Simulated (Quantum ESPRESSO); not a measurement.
The system is MgTe.

```
Te Mg
1.0
     0.00000    2.97240    2.97240
     2.97240    0.00000    2.97240
     2.97240    2.97240    0.00000
Te Mg
1 1
Direct
  0.50000 0.50000 0.50000
  0.00000 0.00000 0.00000
```

The cell comes from a database or a generator and needn't be the stable form of this composition.

```yaml
Program: Quantum ESPRESSO 7.5
Task: phonons
Functional: LDA
Potentials_or_basis: JTH 2.0 LDA
Cutoff: 707 eV
Density_cutoff: 4245 eV
k_mesh: 6 × 6 × 6, shifted
Occupations: fermi-dirac, width 0.05 eV
Spin: no spin polarisation
Form_of_the_LDA_correlation: PW92
Mixing_beta: 0.5
Most_SCF_iterations: 120
SCF_threshold: 4e-10 Ry
```

The first run showed a gap, so the response started from a second, tighter run with fixed occupations.

At Γ the optical frequencies without the macroscopic field are 134 134 134 cm⁻¹, at a pressure of -2.3 GPa.

How do the modes respond when the cell is scaled evenly, at fixed shape?

The highest of these modes has a Grüneisen parameter of 4.24 and moves by +13.2 cm⁻¹ per GPa. None of the listed modes softens on compression. The pressures give a bulk modulus of about 43 GPa.

Frequencies at 99 % and 101 % of the volume (pressures -1.9 and -2.7 GPa), ions relaxed:
```csv
mode,99 % (cm⁻¹),101 % (cm⁻¹),Grüneisen parameter
4,140.1,128.7,4.24
5,140.1,128.7,4.24
6,140.1,128.7,4.24
```

Modes are matched by their order; those that don't vary smoothly over the three volumes are left out.

Time and hardware: the LDA phonon run behind this took 9.4 min (wall time) on one thread of Arm Neoverse V2. The host was shared with other jobs.
